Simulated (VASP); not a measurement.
Here is a VASP 6.6.1 calculation.

File POSCAR:

```
TiS
1.0
    3.2671707815      0.0000000000      0.0000000000
   -1.6335853908      2.8294528953      0.0000000000
    0.0000000000      0.0000000000      3.2170621100
Ti S
1 1
Direct
    0.6666666667      0.3333333333      0.0000000000
    0.0000000000      0.0000000000      0.5000000000
```

Contents of INCAR.step1:

```
SYSTEM = TiS
PREC = Accurate
ENCUT = 520
ISMEAR = -1
SIGMA = 0.1
LREAL = .False.
LASPH = .True.
NELM = 100
NBANDS = 16
GGA = PE
ALGO = Normal
EDIFF = 1E-4
LWAVE = .True.
LCHARG = .False.
```

File INCAR.step2:

```
SYSTEM = TiS
PREC = Accurate
ENCUT = 520
EDIFF = 1E-7
ISMEAR = -1
SIGMA = 0.1
LREAL = .False.
LASPH = .True.
NELM = 100
ALGO = Normal
ISIF = 2
LWAVE = .False.
LCHARG = .False.
METAGGA = R2SCAN
LMIXTAU = .True.
NBANDS = 16
ISTART = 1
```

File KPOINTS:

```
Automatic mesh
0
Gamma
  8 8 7
  0 0 0
```

Potentials or basis: VASP PAW PBE potentials, release 64 (Ti_sv, S).

Command:

```sh
$ cat potpaw_PBE.64/Ti_sv/POTCAR potpaw_PBE.64/S/POTCAR > POTCAR
$ cp INCAR.step1 INCAR
$ mpirun -np 1 vasp_std > vasp.out
$ cp INCAR.step2 INCAR
$ mpirun -np 1 vasp_std > vasp.out
```

(1) What does it give for the band gap on the k mesh?

(2) What does it give for the pressure?

Results:

(1) none (metal or under the smearing width).

(2) 0.1 GPa.

Caveat: the PAW data sets were made with another functional, which shifts forces and pressure a little.

Timing: the r2SCAN single point behind this (2 atoms in its input) took 58 s (wall time) on one MPI rank of Intel Xeon Platinum 8259CL (Skylake/Cascade Lake). The host was shared with other jobs, which can slow a run.
